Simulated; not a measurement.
**Lattice dynamics at Γ of Sc2Si2O7 (C2/m)**

Perturbation theory with PBEsol in a plane-wave code on the PBEsol cell, ground state and force constants on a 4×4×6 mesh. No spin polarisation and no zero-point or thermal motion.

Space group C2/m (No. 12), monoclinic; conventional cell a = 6.479 Å, b = 8.489 Å, c = 4.696 Å, β = 102.7°, 11.45 Å³ an atom. Sc is surrounded by 6 O at 2.07–2.17 Å; Si is surrounded by 4 O at 1.62–1.64 Å; O is surrounded by 2 Si at 1.62 Å; O is surrounded by 1 Si at 1.64 Å and 2 Sc at 2.09 Å; O is surrounded by 1 Si at 1.64 Å and 2 Sc at 2.07–2.17 Å.

```yaml
crystal:
  lattice:
    - [3.23969, -4.24426, 0.01206]
    - [3.23969, 4.24426, 0.01206]
    - [-1.04656, 0.00000, 4.57744]
  atoms:
    - { symbol: Sc, position: [0.69046, 0.30954, 0.50000] }
    - { symbol: Sc, position: [0.30954, 0.69046, 0.50000] }
    - { symbol: Si, position: [0.22610, 0.22610, 0.90729] }
    - { symbol: Si, position: [0.77390, 0.77390, 0.09271] }
    - { symbol: O, position: [0.00000, 0.00000, 0.00000] }
    - { symbol: O, position: [0.39690, 0.39690, 0.22142] }
    - { symbol: O, position: [0.60310, 0.60310, 0.77858] }
    - { symbol: O, position: [0.07760, 0.39527, 0.71189] }
    - { symbol: O, position: [0.60473, 0.92240, 0.28811] }
    - { symbol: O, position: [0.92240, 0.60473, 0.28811] }
    - { symbol: O, position: [0.39527, 0.07760, 0.71189] }
```

Optical modes without the longitudinal term:

| ω (cm⁻¹) | degeneracy | IR intensity, summed over the level ((D/Å)²/amu) |
| --- | --- | --- |
| 136 | 1 | 0.55 |
| 156 | 1 | 0.87 |
| 179 | 1 | 0.00 |
| 193 | 1 | 0.00 |
| 239 | 1 | 1.60 |
| 242 | 1 | 0.00 |
| 260 | 1 | 9.73 |
| 269 | 1 | 0.00 |
| 305 | 1 | 26.25 |
| 332 | 1 | 0.00 |
| 348 | 1 | 11.85 |
| 361 | 1 | 30.08 |
| 370 | 1 | 0.00 |
| 381 | 1 | 0.00 |
| 417 | 1 | 0.00 |
| 433 | 1 | 0.00 |
| 467 | 1 | 3.39 |
| 477 | 1 | 39.50 |
| 484 | 1 | 0.45 |
| 486 | 1 | 0.00 |
| 524 | 1 | 0.00 |
| 569 | 1 | 3.94 |
| 661 | 1 | 0.00 |
| 819 | 1 | 8.93 |
| 859 | 1 | 45.09 |
| 866 | 1 | 54.89 |
| 904 | 1 | 0.00 |
| 905 | 1 | 0.00 |
| 914 | 1 | 0.00 |
| 1128 | 1 | 24.65 |

All optical modes at Γ are real, from 136 to 1128 cm⁻¹ without the longitudinal term; this says nothing of other wave vectors. With the long-range field the highest mode reaches 1189 cm⁻¹. Of the real levels 15 are infrared active, the strongest at 866 cm⁻¹.

The clamped-ion dielectric constant comes out as a tensor with principal values 3.42, 3.63, 3.74. With the ions relaxed, ε⁰ is a tensor with principal values 9.2, 10.0, 12.2. Born charges, averaged over directions: Sc +3.72, Si +3.68, O -2.19 to -2.00 e.

For comparison, on the r2SCAN cell the mean ε∞ is 3.33 with r2SCAN (ground state on 4×4×6; least gap 4.95 eV), 3.55 with PBE (ground state on 4×4×6; least gap 4.41 eV).

Timing: 8 timed runs behind this needed 11 s to 4.3 min of wall time each (median 41 s), on 4 threads of Arm Neoverse V1. Of these: PBE band structure (11 atoms), 11 s; r2SCAN single point (11 atoms), 20 s; PBEsol relaxation (11 atoms), 29 s; PBE relaxation (11 atoms), 32 s; r2SCAN relaxation (11 atoms), 50 s; PBEsol phonon run, 4.3 min. Launch command: `dft run input.yaml --threads 4 --pin off --max-ram 7372MiB --backend cpu --events-out ev --progress --plain --runs-dir out`. This isn't a like-for-like benchmark. The hosts were shared, so the times are rough. The program was a development build.
